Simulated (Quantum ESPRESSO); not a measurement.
# IrPt (R-3m) in Quantum ESPRESSO: notebook, part 2 of 2

Quantum ESPRESSO 7.5. Earlier steps stand in the parts before.

## (3) Single point, LDA, 14.20 Å³/atom

Input file pw.in:

```
&CONTROL
  calculation = 'scf'
  prefix = 'pwscf'
  outdir = './tmp'
  pseudo_dir = './pseudo'
  tprnfor = .true.
  tstress = .true.
  disk_io = 'nowf'
/
&SYSTEM
  ibrav = 0
  nat = 2
  ntyp = 2
  ecutwfc = 45
  ecutrho = 360
  nbnd = 23
  occupations = 'smearing'
  smearing = 'fd'
  degauss = 0.00367493
/
&ELECTRONS
  conv_thr = 4d-10
  electron_maxstep = 120
  mixing_beta = 0.5
/
ATOMIC_SPECIES
Pt   195.0840 pt_lda_v1.4.uspp.F.UPF
Ir   192.2170 ir_lda_v1.2.uspp.F.UPF
CELL_PARAMETERS angstrom
   1.3640000911    0.7875058198    4.4078405989
  -1.3640000911    0.7875058198    4.4078405989
   0.0000000000   -1.5750116396    4.4078405989
ATOMIC_POSITIONS crystal
Pt     0.5000000000    0.5000000000    0.5000000000
Ir     0.0000000000    0.0000000000    0.0000000000
K_POINTS automatic
11 11 11 0 0 0
```

Potentials or basis: GBRV 1.5 LDA.

Command:

```sh
> OMP_NUM_THREADS=1 mpirun -n 2 pw.x -nk 2 -in pw.in > pw.out
```

pw.out:

```text
This program is part of the open-source Quantum ESPRESSO suite
     for quantum simulation of materials; please cite
         "P. Giannozzi et al., J. Phys.:Condens. Matter 21 395502 (2009);
         "P. Giannozzi et al., J. Phys.:Condens. Matter 29 465901 (2017);
         "P. Giannozzi et al., J. Chem. Phys. 152 154105 (2020);
     in publications or presentations arising from this work. More details at

     Message from routine setup:
     using ibrav=0 with symmetry is DISCOURAGED, use correct ibrav instead

     K-points division:     npool     =       2
     Subspace diagonalization in iterative solution of the eigenvalue problem:
     a serial algorithm will be used

     G-vector sticks info
     --------------------
     sticks:   dense  smooth     PW     G-vecs:    dense   smooth      PW
     Sum        1249     615    227                22113     7709    1689

     Using Slab Decomposition

     bravais-lattice index     =            0
     lattice parameter (alat)  =       8.8454  a.u.
     unit-cell volume          =     191.7087 (a.u.)^3
     number of atoms/cell      =            2
     number of atomic types    =            2
     number of electrons       =        31.00
     number of Kohn-Sham states=           23
     kinetic-energy cutoff     =      45.0000  Ry
     charge density cutoff     =     360.0000  Ry
     scf convergence threshold =      4.0E-10
     mixing beta               =       0.5000
     number of iterations used =            8  plain     mixing
     Exchange-correlation= SLA  PZ   NOGX NOGC
                           (   1   1   0   0   0   0   0)

     celldm(1)=   8.845396  celldm(2)=   0.000000  celldm(3)=   0.000000
     celldm(4)=   0.000000  celldm(5)=   0.000000  celldm(6)=   0.000000

     crystal axes: (cart. coord. in units of alat)
               a(1) = (   0.291404   0.168242   0.941689 )
               a(2) = (  -0.291404   0.168242   0.941689 )
               a(3) = (   0.000000  -0.336485   0.941689 )

     reciprocal axes: (cart. coord. in units 2 pi/alat)
               b(1) = (  1.715829  0.990634  0.353974 )
               b(2) = ( -1.715829  0.990634  0.353974 )
               b(3) = (  0.000000 -1.981269  0.353974 )

     PseudoPot. # 1 for Pt read from file:
     pt_lda_v1.4.uspp.F.UPF
     Pseudo is Ultrasoft + core correction, Zval = 16.0
     Generated by new atomic code, or converted to UPF format
     Using radial grid of  985 points,  6 beta functions with:
                l(1) =   0
                l(2) =   0
                l(3) =   1
                l(4) =   1
                l(5) =   2
                l(6) =   2
     Q(r) pseudized with  8 coefficients,  rinner =    1.300   1.300   1.300
                                                       1.300   1.300

     PseudoPot. # 2 for Ir read from file:
     ir_lda_v1.2.uspp.F.UPF
     Pseudo is Ultrasoft + core correction, Zval = 15.0
     Generated by new atomic code, or converted to UPF format
     Using radial grid of  983 points,  7 beta functions with:
                l(1) =   0
                l(2) =   0
                l(3) =   1
                l(4) =   1
                l(5) =   1
                l(6) =   2
                l(7) =   2
     Q(r) pseudized with  8 coefficients,  rinner =    1.400   1.400   1.400
                                                       1.400   1.400

     atomic species   valence    mass     pseudopotential
     Pt               16.00   195.08400     Pt( 1.00)
     Ir               15.00   192.21700     Ir( 1.00)

     12 Sym. Ops., with inversion, found

   Cartesian axes

     site n.     atom                  positions (alat units)
         1        Pt     tau(   1) = (   0.0000000   0.0000000   1.4125334  )
         2        Ir     tau(   2) = (   0.0000000   0.0000000   0.0000000  )

     number of k points=   146  Fermi-Dirac smearing, width (Ry)=  0.0037

     Number of k-points >= 100: set verbosity='high' to print them.

     Dense  grid:    22113 G-vectors     FFT dimensions: (  54,  54,  54)

     Smooth grid:     7709 G-vectors     FFT dimensions: (  40,  40,  40)

     Initial potential from superposition of free atoms

     starting charge      30.0000, renormalised to      31.0000

     negative rho (up, down):  5.511E-01 0.000E+00
     Starting wfcs are   24 randomized atomic wfcs

     Self-consistent Calculation

     iteration #  1     ecut=    45.00 Ry     beta= 0.50
     Davidson diagonalization with overlap
     ethr =  1.00E-02,  avg # of iterations =  5.0

     negative rho (up, down):  4.966E-01 0.000E+00

     total energy              =    -392.32342970 Ry
     estimated scf accuracy    <       1.50016452 Ry

     iteration #  2     ecut=    45.00 Ry     beta= 0.50
     Davidson diagonalization with overlap
     ethr =  4.84E-03,  avg # of iterations =  2.1

     negative rho (up, down):  4.850E-01 0.000E+00

     total energy              =    -392.31642006 Ry
     estimated scf accuracy    <       1.13322113 Ry
[... 55 lines left out ...]
     iteration #  9     ecut=    45.00 Ry     beta= 0.50
     Davidson diagonalization with overlap
     ethr =  2.08E-10,  avg # of iterations =  2.5

     negative rho (up, down):  4.830E-01 0.000E+00

     total energy              =    -392.67867936 Ry
     estimated scf accuracy    <          5.3E-09 Ry

     iteration # 10     ecut=    45.00 Ry     beta= 0.50
     Davidson diagonalization with overlap
     ethr =  1.71E-11,  avg # of iterations =  1.7

     negative rho (up, down):  4.830E-01 0.000E+00

     End of self-consistent calculation

     Number of k-points >= 100: set verbosity='high' to print the bands.

     the Fermi energy is    24.3308 ev

!    total energy              =    -392.67867936 Ry
     estimated scf accuracy    <          1.4E-10 Ry
     smearing contrib. (-TS)   =      -0.00189440 Ry
     internal energy E=F+TS    =    -392.67678496 Ry

     The total energy is F=E-TS. E is the sum of the following terms:
     one-electron contribution =     -23.11731923 Ry
     hartree contribution      =      40.94972878 Ry
     xc contribution           =    -107.14461250 Ry
     ewald contribution        =    -303.36458200 Ry

     convergence has been achieved in  10 iterations

     negative rho (up, down):  4.830E-01 0.000E+00

     Forces acting on atoms (cartesian axes, Ry/au):

     atom    1 type  1   force =    -0.00000000   -0.00000000    0.00000000
     atom    2 type  2   force =     0.00000000    0.00000000   -0.00000000

     Total force =     0.000000     Total SCF correction =     0.000000

     Computing stress (Cartesian axis) and pressure

     negative rho (up, down):  4.830E-01 0.000E+00
          total   stress  (Ry/bohr**3)                   (kbar)     P=       18.73
   0.00008828   0.00000000   0.00000000           12.99        0.00        0.00
  -0.00000000   0.00008828  -0.00000000           -0.00       12.99       -0.00
   0.00000000   0.00000000   0.00020532            0.00        0.00       30.20

=------------------------------------------------------------------------------=
   JOB DONE.
=------------------------------------------------------------------------------=
```

Wall time 62 s (2 MPI ranks of Arm Neoverse V1, shared host); peak memory 0.3 GiB.

Results:

- Free energy: -5342.6656 eV
- Pressure: 1.9 GPa
- Band gap on the k mesh: none (metal or under the smearing width)

## (4) Single point, LDA, 14.51 Å³/atom

pw.in, as its differences from that of step 3:

```diff
@@ -29,5 +29,5 @@
 CELL_PARAMETERS angstrom
-   1.3640000911    0.7875058198    4.4078405989
-  -1.3640000911    0.7875058198    4.4078405989
-   0.0000000000   -1.5750116396    4.4078405989
+   1.3736060421    0.7930518181    4.4388827526
+  -1.3736060421    0.7930518181    4.4388827526
+   0.0000000000   -1.5861036364    4.4388827526
 ATOMIC_POSITIONS crystal
```

Command:

```sh
> OMP_NUM_THREADS=1 mpirun -n 2 pw.x -nk 2 -in pw.in > pw.out
```

Wall time 68 s (2 MPI ranks of Arm Neoverse V1, shared host); peak memory 0.32 GiB.

It converged, with:

```yaml
Free_energy: -5342.6602 eV
Pressure: -5.4 GPa
Band_gap_on_the_k_mesh: none (metal or under the smearing width)
```

## (5) Single point, LDA, 14.81 Å³/atom

pw.in, as its differences from that of step 4:

```diff
@@ -29,5 +29,5 @@
 CELL_PARAMETERS angstrom
-   1.3736060421    0.7930518181    4.4388827526
-  -1.3736060421    0.7930518181    4.4388827526
-   0.0000000000   -1.5861036364    4.4388827526
+   1.3830794865    0.7985213138    4.4694967045
+  -1.3830794865    0.7985213138    4.4694967045
+   0.0000000000   -1.5970426278    4.4694967045
 ATOMIC_POSITIONS crystal
```

Command:

```sh
> OMP_NUM_THREADS=1 mpirun -n 2 pw.x -nk 2 -in pw.in > pw.out
```

Run time: 67 s. Hardware: 2 MPI ranks of Arm Neoverse V1, shared host; peak memory 0.32 GiB.

Results (log left out):

| Property | Result |
| --- | --- |
| Free energy | -5342.6289 eV |
| Pressure | -11.8 GPa |
| Band gap on the k mesh | none (metal or under the smearing width) |

## (6) Single point, LDA, 15.11 Å³/atom

pw.in, as its differences from that of step 5:

```diff
@@ -29,5 +29,5 @@
 CELL_PARAMETERS angstrom
-   1.3830794865    0.7985213138    4.4694967045
-  -1.3830794865    0.7985213138    4.4694967045
-   0.0000000000   -1.5970426278    4.4694967045
+   1.3924249017    0.8039168918    4.4996969227
+  -1.3924249017    0.8039168918    4.4996969227
+   0.0000000000   -1.6078337837    4.4996969227
 ATOMIC_POSITIONS crystal
```

Potentials or basis: GBRV 1.5 LDA.

Command:

```sh
> OMP_NUM_THREADS=1 mpirun -n 2 pw.x -nk 2 -in pw.in > pw.out
```

It took 73 s on 2 MPI ranks of Arm Neoverse V1, shared host; peak memory 0.32 GiB.

The run converged. Its results:

| Item | Value |
| --- | --- |
| Free energy | -5342.5749 eV |
| Pressure | -17.4 GPa |
| Band gap on the k mesh | none (metal or under the smearing width) |

## (7) Single point, LDA, 15.41 Å³/atom

pw.in, as its differences from that of step 6:

```diff
@@ -29,5 +29,5 @@
 CELL_PARAMETERS angstrom
-   1.3924249017    0.8039168918    4.4996969227
-  -1.3924249017    0.8039168918    4.4996969227
-   0.0000000000   -1.6078337837    4.4996969227
+   1.4016465274    0.8092409999    4.5294971085
+  -1.4016465274    0.8092409999    4.5294971085
+   0.0000000000   -1.6184819999    4.5294971085
 ATOMIC_POSITIONS crystal
```

Command:

```sh
> OMP_NUM_THREADS=1 mpirun -n 2 pw.x -nk 2 -in pw.in > pw.out
```

It took 62 s on 2 MPI ranks of Arm Neoverse V1, shared host; peak memory 0.34 GiB.

The run converged. Its results:

```
Free energy            : -5342.5011 eV
Pressure               : -22.4 GPa
Band gap on the k mesh : none (metal or under the smearing width)
```

## (8) Single point, LDA, 15.72 Å³/atom

pw.in, as its differences from that of step 7:

```diff
@@ -29,5 +29,5 @@
 CELL_PARAMETERS angstrom
-   1.4016465274    0.8092409999    4.5294971085
-  -1.4016465274    0.8092409999    4.5294971085
-   0.0000000000   -1.6184819999    4.5294971085
+   1.4107483833    0.8144959588    4.5589102516
+  -1.4107483833    0.8144959588    4.5589102516
+   0.0000000000   -1.6289919177    4.5589102516
 ATOMIC_POSITIONS crystal
```

Command:

```sh
> OMP_NUM_THREADS=1 mpirun -n 2 pw.x -nk 2 -in pw.in > pw.out
```

Wall time 74 s (2 MPI ranks of Arm Neoverse V1, shared host); peak memory 0.34 GiB.

The run converged. Its results:

| Item | Value |
| --- | --- |
| Free energy | -5342.4100 eV |
| Pressure | -26.6 GPa |
| Band gap on the k mesh | none (metal or under the smearing width) |

## (9) Single point, LDA, 16.02 Å³/atom

pw.in, as its differences from that of step 8:

```diff
@@ -29,5 +29,5 @@
 CELL_PARAMETERS angstrom
-   1.4107483833    0.8144959588    4.5589102516
-  -1.4107483833    0.8144959588    4.5589102516
-   0.0000000000   -1.6289919177    4.5589102516
+   1.4197342840    0.8196839710    4.5879486794
+  -1.4197342840    0.8196839710    4.5879486794
+   0.0000000000   -1.6393679422    4.5879486794
 ATOMIC_POSITIONS crystal
```

Potentials or basis: GBRV 1.5 LDA.

Command:

```sh
> OMP_NUM_THREADS=1 mpirun -n 2 pw.x -nk 2 -in pw.in > pw.out
```

Wall time 76 s (2 MPI ranks of Arm Neoverse V1, shared host); peak memory 0.28 GiB.

It converged, with:

| Quantity | Value |
| --- | --- |
| Free energy | -5342.3037 eV |
| Pressure | -30.4 GPa |
| Band gap on the k mesh | none (metal or under the smearing width) |

Caveat: the cell as given lies far from equilibrium.

## (10) Equation of state, LDA

This step only gathers the single runs of the series.

What came out:

```
Equilibrium volume                        : 14.30 Å³/atom
Bulk modulus at fixed shape and positions : 355 GPa
Pressure derivative of the bulk modulus   : 5.2
```

Energy against volume, from the lowest point:
| volume (Å³/atom) | energy (meV/atom) |
| --- | --- |
| 14.204 | 0.00 |
| 14.506 | 2.70 |
| 14.809 | 18.34 |
| 15.111 | 45.33 |
| 15.413 | 82.23 |
| 15.715 | 127.81 |
| 16.017 | 180.98 |

Caveat: the cell was scaled at fixed shape and fractional positions, which overstates the stiffness of a crystal with free parameters, most of all of layers and chains.
